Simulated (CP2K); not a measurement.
A run of CP2K 2026.2:

mgtl_scf.inp

```
&GLOBAL
  PROJECT mgtl_scf
  RUN_TYPE ENERGY_FORCE
  PRINT_LEVEL LOW
&END GLOBAL
&FORCE_EVAL
  METHOD QS
  STRESS_TENSOR ANALYTICAL
  &DFT
    BASIS_SET_FILE_NAME BASIS_MOLOPT_UZH
    POTENTIAL_FILE_NAME POTENTIAL_UZH
    &MGRID
      CUTOFF 1400
      REL_CUTOFF 60
      NGRIDS 5
    &END MGRID
    &QS
      METHOD GPW
      EPS_DEFAULT 1.0E-10
    &END QS
    &KPOINTS
      SCHEME MONKHORST-PACK 7 7 7
      GAMMA_CENTERED T
      SYMMETRY T
      SYMMETRY_BACKEND SPGLIB
    &END KPOINTS
    &SCF
      SCF_GUESS ATOMIC
      EPS_SCF 1.0E-6
      MAX_SCF 100
      ADDED_MOS 10
      CHOLESKY OFF
      EPS_EIGVAL 1.0E-7
      &DIAGONALIZATION ON
        ALGORITHM STANDARD
      &END DIAGONALIZATION
      &MIXING ON
        METHOD BROYDEN_MIXING
        ALPHA 0.4
        BETA 1.5
        NBUFFER 8
      &END MIXING
      &SMEAR ON
        METHOD FERMI_DIRAC
        ELECTRONIC_TEMPERATURE [K] 580.226
      &END SMEAR
    &END SCF
    &XC
      &XC_FUNCTIONAL
        &GGA_X_PBE
        &END GGA_X_PBE
        &GGA_C_PBE
        &END GGA_C_PBE
      &END XC_FUNCTIONAL
    &END XC
    &PRINT
      &KPOINTS ON
      &END KPOINTS
      &MULLIKEN ON
      &END MULLIKEN
      &MO ON
        ENERGIES T
        OCCUPATION_NUMBERS T
        &EACH
          QS_SCF 0
        &END EACH
        ADD_LAST NUMERIC
      &END MO
      &LOWDIN ON
      &END LOWDIN
      &HIRSHFELD ON
        SHAPE_FUNCTION DENSITY
      &END HIRSHFELD
    &END PRINT
  &END DFT
  &SUBSYS
    &CELL
      ABC 3.6280000000 3.6280000000 3.6280000000
      ALPHA_BETA_GAMMA 90.0000000000 90.0000000000 90.0000000000
      PERIODIC XYZ
    &END CELL
    &COORD
      SCALED
      Tl  0.4981870000 0.5016750000 0.4956050000
      Mg  -0.0075450000 0.0068090000 0.0098700000
    &END COORD
    &KIND Tl
      BASIS_SET TZVP-MOLOPT-PBE-GTH-q13
      POTENTIAL GTH-PBE-q13
    &END KIND
    &KIND Mg
      BASIS_SET TZVP-MOLOPT-PBE-GTH-q10
      POTENTIAL GTH-PBE-q10
    &END KIND
    &PRINT
      &ATOMIC_COORDINATES ON
      &END ATOMIC_COORDINATES
      &CELL ON
      &END CELL
    &END PRINT
  &END SUBSYS
  &PRINT
    &FORCES ON
    &END FORCES
    &STRESS_TENSOR ON
    &END STRESS_TENSOR
  &END PRINT
&END FORCE_EVAL
```

Potentials or basis: POTENTIAL_UZH Tl GTH-PBE-q13, Mg GTH-PBE-q10; TZVP-MOLOPT-PBE-GTH basis.

Command:

```console
$ OMP_NUM_THREADS=1 cp2k.psmp -i mgtl_scf.inp -o mgtl_scf.out
```

Hardware: 1 thread of Arm Neoverse V1 (shared host).

Q: How long does it take, and how much memory?

A: Run time: 60 s on 1 thread of Arm Neoverse V1, on a shared host, peak memory 0.56 GiB. Counts: scf iterations 14, k points 172, basis 44, bands 22, force evaluations 1.
